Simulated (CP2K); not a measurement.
# SiC (Moissanite 6H) (P6_3mc) in CP2K: notebook

The runs below take SiC (Moissanite 6H) through band structure, with HLE16, optB88-vdW, BLYP, r2SCAN.

Program: CP2K 2026.2. These are calculated values, not measurements. Logs are shortened: lines on timing, memory, paths and dates and some standing lists are left out, and cuts for length are marked.

## Step 1: The crystal as given

Symmetry: P6_3mc, No. 186, hexagonal system. Conventional cell: a = 3.095 Å, b = 3.095 Å, c = 15.170 Å, α = 90.00°, β = 90.00°, γ = 120.00°. Around Si (site symmetry 3m) lie 4 C at 1.90 Å. Si (site symmetry 3m) has 4 C at 1.90 Å as nearest neighbours. Around Si (site symmetry 3m) lie 4 C at 1.90 Å. Around C (site symmetry 3m) lie 4 Si at 1.90 Å. C (site symmetry 3m) has 4 Si at 1.90 Å as nearest neighbours. C (site symmetry 3m) is surrounded by 4 Si at 1.90 Å.

## Step 2: Band structure, HLE16

sic_bands.inp reads:

```
&GLOBAL
  PROJECT sic_bands
  RUN_TYPE ENERGY_FORCE
  PRINT_LEVEL LOW
&END GLOBAL
&FORCE_EVAL
  METHOD QS
  STRESS_TENSOR ANALYTICAL
  &DFT
    BASIS_SET_FILE_NAME BASIS_MOLOPT_UZH
    POTENTIAL_FILE_NAME POTENTIAL_UZH
    &MGRID
      CUTOFF 675
      REL_CUTOFF 60
      NGRIDS 5
    &END MGRID
    &QS
      METHOD GPW
      EPS_DEFAULT 1.0E-10
    &END QS
    &KPOINTS
      SCHEME MONKHORST-PACK 8 8 2
      GAMMA_CENTERED T
      SYMMETRY T
      SYMMETRY_BACKEND SPGLIB
    &END KPOINTS
    &SCF
      SCF_GUESS ATOMIC
      EPS_SCF 1.0E-6
      MAX_SCF 100
      ADDED_MOS 30
      CHOLESKY OFF
      EPS_EIGVAL 1.0E-7
      &DIAGONALIZATION ON
        ALGORITHM STANDARD
      &END DIAGONALIZATION
      &MIXING ON
        METHOD BROYDEN_MIXING
        ALPHA 0.4
        BETA 1.5
        NBUFFER 8
      &END MIXING
      &SMEAR ON
        METHOD FERMI_DIRAC
        ELECTRONIC_TEMPERATURE [K] 580.226
      &END SMEAR
    &END SCF
    &XC
      &XC_FUNCTIONAL
        &GGA_XC_HLE16
        &END GGA_XC_HLE16
      &END XC_FUNCTIONAL
    &END XC
    &PRINT
      &KPOINTS ON
      &END KPOINTS
      &MULLIKEN ON
      &END MULLIKEN
      &MO ON
        ENERGIES T
        OCCUPATION_NUMBERS T
        &EACH
          QS_SCF 0
        &END EACH
        ADD_LAST NUMERIC
      &END MO
      &LOWDIN ON
      &END LOWDIN
      &HIRSHFELD ON
        SHAPE_FUNCTION DENSITY
      &END HIRSHFELD
      &BAND_STRUCTURE
        FILE_NAME bands.bs
        ADDED_MOS 2
        &KPOINT_SET
          UNITS B_VECTOR
          NPOINTS 8
          SPECIAL_POINT GAMMA 0.00000000 0.00000000 0.00000000
          SPECIAL_POINT M 0.50000000 0.00000000 0.00000000
          SPECIAL_POINT K 0.33333333 0.33333333 0.00000000
          SPECIAL_POINT GAMMA 0.00000000 0.00000000 0.00000000
          SPECIAL_POINT A 0.00000000 0.00000000 0.50000000
          SPECIAL_POINT L 0.50000000 0.00000000 0.50000000
          SPECIAL_POINT H 0.33333333 0.33333333 0.50000000
          SPECIAL_POINT A 0.00000000 0.00000000 0.50000000
        &END KPOINT_SET
        &KPOINT_SET
          UNITS B_VECTOR
          NPOINTS 8
          SPECIAL_POINT L 0.50000000 0.00000000 0.50000000
          SPECIAL_POINT M 0.50000000 0.00000000 0.00000000
        &END KPOINT_SET
        &KPOINT_SET
          UNITS B_VECTOR
          NPOINTS 8
          SPECIAL_POINT K 0.33333333 0.33333333 0.00000000
          SPECIAL_POINT H 0.33333333 0.33333333 0.50000000
        &END KPOINT_SET
      &END BAND_STRUCTURE
    &END PRINT
  &END DFT
  &SUBSYS
    &CELL
      A 3.0950000000 0.0000000000 0.0000000000
      B -1.5475000000 2.6803486247 0.0000000000
      C 0.0000000000 0.0000000000 15.1700000000
      PERIODIC XYZ
    &END CELL
    &COORD
      Si  1.5475000002 0.8934495415 6.9524110000
      Si  -0.0000000002 1.7868990832 14.5374110000
      Si  1.5475000002 0.8934495415 12.0100890000
      Si  -0.0000000002 1.7868990832 4.4250890000
      Si  0.0000000000 0.0000000000 9.4812500000
      Si  0.0000000000 0.0000000000 1.8962500000
      C   1.5475000002 0.8934495415 5.0561610000
      C   -0.0000000002 1.7868990832 12.6411610000
      C   1.5475000002 0.8934495415 10.1138390000
      C   -0.0000000002 1.7868990832 2.5288390000
      C   0.0000000000 0.0000000000 7.5850000000
      C   0.0000000000 0.0000000000 0.0000000000
    &END COORD
    &KIND Si
      BASIS_SET DZVP-MOLOPT-PBE-GTH-q4
      POTENTIAL GTH-PBE-q4
    &END KIND
    &KIND C
      BASIS_SET DZVP-MOLOPT-PBE-GTH-q4
      POTENTIAL GTH-PBE-q4
    &END KIND
    &PRINT
      &ATOMIC_COORDINATES ON
      &END ATOMIC_COORDINATES
      &CELL ON
      &END CELL
    &END PRINT
  &END SUBSYS
  &PRINT
    &FORCES ON
    &END FORCES
    &STRESS_TENSOR ON
    &END STRESS_TENSOR
  &END PRINT
&END FORCE_EVAL
```

Potentials or basis: POTENTIAL_UZH Si GTH-PBE-q4, C GTH-PBE-q4; DZVP-MOLOPT-PBE-GTH basis.

Launch:

```console
OMP_NUM_THREADS=1 cp2k.psmp -i sic_bands.inp -o sic_bands.out
```

sic_bands.out:

```text

 CP2K| version string:                                       CP2K version 2026.2
 CP2K| Input file name                                             sic_bands.inp

 GLOBAL| Force Environment number                                              1
 GLOBAL| Basis set file name                                    BASIS_MOLOPT_UZH
 GLOBAL| Potential file name                                       POTENTIAL_UZH
 GLOBAL| MM Potential file name                                     MM_POTENTIAL
 GLOBAL| Coordinate file name                                      __STD_INPUT__
 GLOBAL| Method name                                                        CP2K
 GLOBAL| Project name                                                  sic_bands
 GLOBAL| Run type                                                   ENERGY_FORCE
 GLOBAL| FFT library                                                       FFTW3
[... 6 lines left out ...]
 GLOBAL| Total number of message passing processes                             1
 GLOBAL| Number of threads for this process                                    1
 GLOBAL| CPU model name                                                  UNKNOWN

 CELL| Volume [angstrom^3]:                                           125.845450
 CELL| Vector a [angstrom]:       3.095     0.000     0.000   |a| =     3.095000
 CELL| Vector b [angstrom]:      -1.548     2.680     0.000   |b| =     3.095000
 CELL| Vector c [angstrom]:       0.000     0.000    15.170   |c| =    15.170000
 CELL| Angle (b,c), alpha [degree]:                                    90.000000
 CELL| Angle (a,c), beta  [degree]:                                    90.000000
 CELL| Angle (a,b), gamma [degree]:                                   120.000000
 CELL| Numerically orthorhombic:                                              NO
 CELL| Periodicity                                                           XYZ

 CELL_REF| Volume [angstrom^3]:                                       125.845450
 CELL_REF| Vector a [angstrom     3.095     0.000     0.000   |a| =     3.095000
 CELL_REF| Vector b [angstrom    -1.548     2.680     0.000   |b| =     3.095000
 CELL_REF| Vector c [angstrom     0.000     0.000    15.170   |c| =    15.170000
 CELL_REF| Angle (b,c), alpha [degree]:                                90.000000
 CELL_REF| Angle (a,c), beta  [degree]:                                90.000000
 CELL_REF| Angle (a,b), gamma [degree]:                               120.000000
 CELL_REF| Numerically orthorhombic:                                          NO
 CELL_REF| Periodicity                                                       XYZ
[... 10 lines left out ...]

  Total number of            - Atomic kinds:                                   2
                             - Atoms:                                         12
                             - Shell sets:                                    12
                             - Shells:                                        60
                             - Primitive Cartesian functions:                 54
                             - Cartesian basis functions:                    168
                             - Spherical basis functions:                    156

  Maximum angular momentum of- Orbital basis functions:                        2
                             - Local part of the GTH pseudopotential:          2
                             - Non-local part of the GTH pseudopotential:      2

 MODULE QUICKSTEP: ATOMIC COORDINATES IN ANGSTROM

   Atom Kind Element         X             Y             Z       Z(eff)     Mass
      1    1 Si   14      1.547500      0.893450      6.952411   4.0000  28.0855
      2    1 Si   14     -0.000000      1.786899     14.537411   4.0000  28.0855
      3    1 Si   14      1.547500      0.893450     12.010089   4.0000  28.0855
      4    1 Si   14     -0.000000      1.786899      4.425089   4.0000  28.0855
      5    1 Si   14      0.000000      0.000000      9.481250   4.0000  28.0855
      6    1 Si   14      0.000000      0.000000      1.896250   4.0000  28.0855
      7    2 C     6      1.547500      0.893450      5.056161   4.0000  12.0107
      8    2 C     6     -0.000000      1.786899     12.641161   4.0000  12.0107
      9    2 C     6      1.547500      0.893450     10.113839   4.0000  12.0107
     10    2 C     6     -0.000000      1.786899      2.528839   4.0000  12.0107
     11    2 C     6      0.000000      0.000000      7.585000   4.0000  12.0107
     12    2 C     6      0.000000      0.000000      0.000000   4.0000  12.0107

[... 965 lines left out ...]
                     Mulliken Population Analysis

 #  Atom  Element  Kind  Atomic population                           Net charge
       1     Si       1          3.160436                              0.839564
       2     Si       1          3.160436                              0.839564
       3     Si       1          3.179052                              0.820948
       4     Si       1          3.179052                              0.820948
       5     Si       1          3.149492                              0.850508
       6     Si       1          3.149492                              0.850508
       7     C        2          4.822067                             -0.822067
       8     C        2          4.822068                             -0.822068
       9     C        2          4.845687                             -0.845687
      10     C        2          4.845688                             -0.845688
      11     C        2          4.843266                             -0.843266
      12     C        2          4.843265                             -0.843265
 # Total charge                             48.000000                 -0.000000

 !-----------------------------------------------------------------------------!

 !-----------------------------------------------------------------------------!
                           Hirshfeld Charges

  #Atom  Element  Kind  Ref Charge     Population                    Net charge
      1       Si     1       4.000          3.641                         0.359
      2       Si     1       4.000          3.641                         0.359
      3       Si     1       4.000          3.640                         0.360
      4       Si     1       4.000          3.640                         0.360
      5       Si     1       4.000          3.635                         0.365
      6       Si     1       4.000          3.635                         0.365
      7       C      2       4.000          4.360                        -0.360
      8       C      2       4.000          4.360                        -0.360
      9       C      2       4.000          4.360                        -0.360
     10       C      2       4.000          4.360                        -0.360
     11       C      2       4.000          4.363                        -0.363
     12       C      2       4.000          4.363                        -0.363

  Total Charge                                                           -0.000
 !-----------------------------------------------------------------------------!

 LOWDIN POPULATION ANALYSIS

 #  Atom  Element  Kind  Atomic population                           Net charge
       1     Si       1          3.592609                              0.407391
       2     Si       1          3.592609                              0.407391
       3     Si       1          3.597205                              0.402795
       4     Si       1          3.597205                              0.402795
       5     Si       1          3.588480                              0.411520
       6     Si       1          3.588480                              0.411520
       7     C        2          4.403022                             -0.403022
       8     C        2          4.403022                             -0.403022
       9     C        2          4.409492                             -0.409492
      10     C        2          4.409492                             -0.409492
      11     C        2          4.409193                             -0.409193
      12     C        2          4.409193                             -0.409193
 # Total charge                             48.000000                 -0.000000

 KPOINTS| Band Structure Calculation
 KPOINTS| Number of k-point sets                                               3
 KPOINTS| Number of added MOs/bands                                            2
 KPOINTS| Number of k-points in set    1                                      57
 KPOINTS| In units of b-vector [2pi/Bohr]
 KPOINTS| Special point     1       GAMMA     0.000000     0.000000     0.000000
 KPOINTS| Special point     2           M     0.500000     0.000000     0.000000
 KPOINTS| Special point     3           K     0.333333     0.333333     0.000000
 KPOINTS| Special point     4       GAMMA     0.000000     0.000000     0.000000
 KPOINTS| Special point     5           A     0.000000     0.000000     0.500000
 KPOINTS| Special point     6           L     0.500000     0.000000     0.500000
 KPOINTS| Special point     7           H     0.333333     0.333333     0.500000
 KPOINTS| Special point     8           A     0.000000     0.000000     0.500000
 KPOINTS| Number of k-points in set    2                                       9
 KPOINTS| In units of b-vector [2pi/Bohr]
 KPOINTS| Special point     1           L     0.500000     0.000000     0.500000
 KPOINTS| Special point     2           M     0.500000     0.000000     0.000000
 KPOINTS| Number of k-points in set    3                                       9
 KPOINTS| In units of b-vector [2pi/Bohr]
 KPOINTS| Special point     1           K     0.333333     0.333333     0.000000
 KPOINTS| Special point     2           H     0.333333     0.333333     0.500000

 ENERGY| Total FORCE_EVAL ( QS ) energy [hartree]            -61.540234889669307

 FORCES| Atomic forces [hartree/bohr]
 FORCES|   Atom     x               y               z               |f|
 FORCES|      1  1.82333546E-09 -7.47993989E-09  2.01165842E-03   2.01165842E-03
 FORCES|      2 -1.75943012E-09  7.81367676E-09  2.01167275E-03   2.01167275E-03
 FORCES|      3 -1.62956970E-09 -1.77215757E-09  4.90974571E-04   4.90974571E-04
 FORCES|      4  1.66455834E-09  1.68706967E-09  4.90978890E-04   4.90978890E-04
 FORCES|      5 -1.16891126E-09 -3.57720765E-09  6.11620682E-04   6.11620682E-04
 FORCES|      6  1.14179454E-09  3.41059740E-09  6.11613956E-04   6.11613956E-04
 FORCES|      7 -2.42604456E-09 -3.04973392E-09 -3.62383606E-04   3.62383606E-04
 FORCES|      8  2.45966872E-09  3.03966516E-09 -3.62384378E-04   3.62384378E-04
 FORCES|      9  1.61518568E-09 -3.85178616E-09 -2.15001778E-04   2.15001778E-04
 FORCES|     10 -1.64570747E-09  3.95933724E-09 -2.14990824E-04   2.14990825E-04
 FORCES|     11 -1.87146437E-09 -1.61443825E-09 -2.65312250E-03   2.65312250E-03
 FORCES|     12  1.78752590E-09  1.45989687E-09 -2.65312203E-03   2.65312203E-03
 FORCES| Sum    -9.05881477E-12  2.49796470E-11 -2.32485857E-04
 FORCES| Total atomic force                                       2.32485857E-04

 STRESS| Analytical stress tensor [bar]
 STRESS|                        x                   y                   z
 STRESS|      x       -3.95766857726E+05  -2.52020927162E-02  -7.70142295226E-05
 STRESS|      y       -2.52020927162E-02  -3.95767428524E+05   6.06796892513E-04
 STRESS|      z       -7.70142295226E-05   6.06796892513E-04  -3.93988464083E+05
 STRESS| 1/3 Trace                                            -3.95174250111E+05
 STRESS| Determinant                                          -6.17110559519E+16

 STRESS| Eigenvectors and eigenvalues of the analytical stress tensor [bar]
 STRESS|                        1                   2                   3
 STRESS| Eigenvalues  -3.95767429634E+05  -3.95766856616E+05  -3.93988464083E+05
 STRESS|      x           0.044023967165      0.999030475168     -0.000000043310
 STRESS|      y           0.999030475168     -0.044023967165      0.000000341096
 STRESS|      z          -0.000000338859      0.000000058285      1.000000000000
```

Run time: 2.1 min. Hardware: 1 thread of Arm Neoverse V2, shared host; peak memory 0.91 GiB.

Results:

| Item | Value |
| --- | --- |
| Free energy | -1674.5950 eV |
| Pressure | -39.5 GPa |
| Largest force | 0.136 eV/Å |
| Band gap on the k mesh | 2.92 eV, indirect (least direct gap 3.97 eV) |
| Band gap along the path | 2.92 eV, indirect (least direct gap 3.97 eV) |
| Mulliken charges | Si +0.84, +0.82, +0.85; C -0.82, -0.85, -0.84 e |
| Hirshfeld charges | Si +0.36; C -0.36 e |

Forces on the atoms (eV/Å):
```
Si   0.000  0.000  0.103
Si   0.000  0.000  0.103
Si   0.000  0.000  0.025
Si   0.000  0.000  0.025
Si   0.000  0.000  0.031
Si   0.000  0.000  0.031
C    0.000  0.000 -0.019
C    0.000  0.000 -0.019
C    0.000  0.000 -0.011
C    0.000  0.000 -0.011
C    0.000  0.000 -0.136
C    0.000  0.000 -0.136
```

Stress tensor (GPa, compression positive):
```
-39.58   0.00   0.00
  0.00 -39.58   0.00
  0.00   0.00 -39.40
```

Levels at the corners of the path, in eV from the valence-band top:
```tsv
point	band 21	band 22	band 23	band 24	band 25	band 26	band 27	band 28
Γ	-0.28	-0.05	0.00	0.00	5.64	5.85	6.22	6.82
M	-1.71	-1.68	-1.53	-1.05	2.92	3.12	4.08	4.74
K	-2.90	-2.09	-1.95	-1.95	4.36	4.36	4.59	5.78
Γ	-0.28	-0.05	0.00	0.00	5.64	5.85	6.22	6.82
A	-0.09	-0.09	-0.09	-0.09	5.72	5.72	6.49	6.49
L	-1.61	-1.61	-1.23	-1.23	2.98	2.98	4.29	4.29
H	-2.45	-2.45	-2.10	-2.10	4.53	4.53	5.11	5.11
A	-0.09	-0.09	-0.09	-0.09	5.72	5.72	6.49	6.49
L	-1.61	-1.61	-1.23	-1.23	2.98	2.98	4.29	4.29
M	-1.71	-1.68	-1.53	-1.05	2.92	3.12	4.08	4.74
K	-2.90	-2.09	-1.95	-1.95	4.36	4.36	4.59	5.78
H	-2.45	-2.45	-2.10	-2.10	4.53	4.53	5.11	5.11
```

Caveat: Mulliken charges move with the basis; the potentials were made for a functional far from this one; the cell as given lies far from equilibrium; the potentials were made for another functional, which shifts forces and pressure; the basis of atomic orbitals isn't converged, which shifts pressures, moduli and gaps.

(Part 1 of 3 ends here.)
